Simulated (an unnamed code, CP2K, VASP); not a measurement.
## AlRh: programs and potentials compared

```
Rh Al
1.0
     2.97732    0.00000    0.00000
     0.00000    2.97732    0.00000
     0.00000    0.00000    2.97732
Rh Al
1 1
Direct
  0.50000 0.50000 0.50000
  0.00000 0.00000 0.00000
```

The cell comes from a database or a generator and needn't be the stable form of this composition.

Alike in all runs: task band structure; functional LDA; k mesh 9 × 9 × 9; occupations fermi-dirac, width 0.05 eV; no spin polarisation; no spin-orbit coupling. LDA stands for any of its common fits. Pressure is positive in compression and, in plane waves, holds the error of the finite cutoff.

```
                                                         program and potentials  plane-wave cutoff (eV)                                                  notes  pressure (GPa)
                                          VASP, LDA PAW files Al, Rh_pv, 520 eV                     520                 9 valence electrons an atom on average           -5.61
CP2K, GTH_POTENTIALS Rh GTH-PADE-q17, Al GTH-PADE-q3; TZVP-MOLOPT-PBE-GTH basis                       -  atomic basis; 10 valence electrons an atom on average           -8.23
                                unnamed, all-electron LAPW, scalar-relativistic                       -                                                      -           -6.19
```

The pressure spans -8.23 (CP2K, GTH_POTENTIALS Rh GTH-PADE-q17, Al GTH-PADE-q3; TZVP-MOLOPT-PBE-GTH basis) to -5.61 GPa (VASP, LDA PAW files Al, Rh_pv, 520 eV), with all-electron results at -6.19. Rows in atomic bases carry the error of their basis and grid, which can be large.

The functional is the same throughout but for its coding, so the spread measures potentials, basis and numerics; runs on potential files found faulty are left out.

Time and hardware:

|  | VASP | CP2K | unnamed code |
| --- | --- | --- | --- |
| wall time | - | - | 7.7 s |
| run on | 1 core | 1 thread | 1 thread |
| processor | AMD EPYC 9R45 (Zen 5) | Arm Neoverse V2 | Intel Xeon at 2.7 GHz |
| launch command | `mpirun -np 1 vasp_std > vasp.out` | `OMP_NUM_THREADS=1 cp2k.psmp -i alrh_bands.inp -o alrh_bands.out` | `dft run input.yaml --threads 1 --pin off --max-ram 3072MiB --backend cpu --events-out ev --progress --plain --runs-dir out` |

Each time is that of a single run on a shared host, so it is rough. A run may also have computed things that aren't shown. The unnamed code was a development build.
